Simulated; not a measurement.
This was printed by a script on the program through its Python package, for a projected density of states of RbHO, space group P2_1/m. What did the script look like? Level of theory: LDA, PAW, cutoff 380 eV, 3×3×2 k-points, fixed occupations.

```
CELL_PARAMETERS angstrom
4.17236 0.00000 0.00000
0.00000 4.15620 0.00000
-1.45568 0.00000 5.77173
ATOMIC_POSITIONS crystal
Rb 0.17334 0.25000 0.28828
Rb 0.82666 0.75000 0.71172
H 0.47785 0.25000 0.92235
H 0.52215 0.75000 0.07765
O 0.32904 0.25000 0.76989
O 0.67096 0.75000 0.23011
```

```console
$ python pdos_rbho.py
DeckWarning: basis.ecutwfc = 380 eV is below the records' recommended 420 eV, and the density's cutoff is lower with it unless basis.ecutrho_ratio is high enough to keep the records' density cutoff: compare with a run at a higher cutoff
E-EF      Rb 4S    Rb 5S    Rb 4P     H 1S     O 2S     O 2P
 -8.0     0.000    0.000    0.000    0.000    0.000    0.000
 -7.5     0.000    0.000    0.000    0.000    0.000    0.000
 -7.0     0.000    0.000    0.000    0.000    0.000    0.000
 -6.5     0.000    0.000    0.000    0.000    0.000    0.000
 -6.0     0.000    0.000    0.000    0.000    0.000    0.000
 -5.5     0.000    0.000    0.000    0.000    0.000    0.000
 -5.0     0.000    0.000    0.000    0.000    0.000    0.000
 -4.5     0.000    0.000    0.000    0.000    0.000    0.000
 -4.0     0.003    0.039    0.104    0.349    0.292    1.611
 -3.5     0.000    0.000    0.000    0.000    0.000    0.000
 -3.0     0.000    0.000    0.000    0.000    0.000    0.000
 -2.5     0.000    0.000    0.000    0.000    0.000    0.000
 -2.0     0.000    0.000    0.000    0.000    0.000    0.000
 -1.5     0.000    0.000    0.000    0.000    0.000    0.000
 -1.0     0.001    0.024    0.002    0.000    0.001    0.161
 -0.5     0.005    0.172    0.166    0.015    0.006   11.827
  0.0     0.000    0.000    0.002    0.000    0.000    0.153
  0.5     0.000    0.000    0.000    0.000    0.000    0.000
  1.0     0.000    0.000    0.000    0.000    0.000    0.000
  1.5     0.000    0.000    0.000    0.000    0.000    0.000
  2.0     0.000    0.000    0.000    0.000    0.000    0.000
  2.5     0.000    0.000    0.000    0.000    0.000    0.000
  3.0     0.000    0.000    0.000    0.000    0.000    0.000
  3.5     0.003    0.026    0.000    0.003    0.006    0.002
  4.0     0.007    0.096    0.002    0.016    0.021    0.012
  4.5     0.010    0.198    0.008    0.045    0.040    0.038
  5.0     0.019    0.765    0.041    0.265    0.146    0.214
  5.5     0.012    0.886    0.038    0.438    0.145    0.284
  6.0     0.016    0.856    0.018    0.448    0.076    0.290
```
(Warnings from the package without file and line.)

One script that gives this output:

The script, `pdos_rbho.py`:
```python
'''Which atoms and shells make the states of RbHO.'''

import dft as az
import numpy as np


def main() -> None:
    lattice = az.Lattice.of(
        [4.17235912, 0.0, 0.0],
        [0.0, 4.15620205, 0.0],
        [-1.45568187, 0.0, 5.77172594],
    )
    sites = [
        ('Rb', [0.17333676, 0.25, 0.28828131]),
        ('Rb', [0.82666324, 0.75, 0.71171869]),
        ('H', [0.4778489, 0.25, 0.92234969]),
        ('H', [0.5221511, 0.75, 0.07765031]),
        ('O', [0.32904153, 0.25, 0.76989259]),
        ('O', [0.67095847, 0.75, 0.23010741]),
    ]
    structure = az.Crystal(lattice=lattice)
    for symbol, position in sites:
        structure = structure.atom(symbol, position)

    model = (
        structure.calculation()
        .kpoints(3, 3, 2, center='gamma')
        .functional('lda')
        .basis(380)
        .occupations('Fixed')
        .scf(extra_bands=18)
        .density_of_states(projected=True, energy_step=0.1)
    )
    outcome = model.run()
    report = outcome.report

    dos = outcome.density_of_states()
    energy = np.asarray(dos.energies_ev) - dos.fermi_ev
    curves = {}
    for site in outcome.projected_density_of_states().sites:
        for shell in site.shells:
            weight = sum(np.sum(curve.g_bin_mean_per_ev, axis=0) for curve in shell.curves)
            name = f'{site.species} {shell.label}'
            curves[name] = curves.get(name, 0) + weight

    print('E-EF   ' + ' '.join(f'{name:>8s}' for name in curves))
    for e in np.arange(-8, 6 + 0.1, 0.5):
        print(f'{e:5.1f}  ' + ' '.join(f'{np.interp(e, energy, g):8.3f}' for g in curves.values()))


if __name__ == '__main__':
    main()
```

Reading the output:
- These settings explore the input space; cutoff and mesh may be short of convergence.
- The cutoff lies under the one recommended for these potentials.
- Along an axis with an odd division the mesh misses the point at one half; a gap read on a finite mesh is an upper bound on this functional's gap.
- Semilocal gaps usually lie well under measured ones.
- Under fixed occupations the level called the Fermi level is the highest filled one on the SCF mesh; off the mesh a filled band can lie a little above it.
- The k-point mesh is coarse, and energy and stress weren't tested for convergence.
- The empty d shell of the heavier alkali and alkaline-earth atoms, which makes much of a conduction band, may have no channel.
- The crystal has a gap of about 3.00 eV on the mesh; bins of finite width blur the band edges.
- This cell is a computed structure, which may not be the phase found in nature.
- Curves are summed over the cell's atoms. Only shells that the potentials hold have channels, so projections don't add up to the total, least of all where a shell is missing (p of most metals); heights and places of peaks move with the mesh.
- The density of states is complete only as far up as bands were computed.
- It ran for 2.2 s on 1 thread of Arm Neoverse V1, with other jobs on the host, peak memory 0.35 GiB.
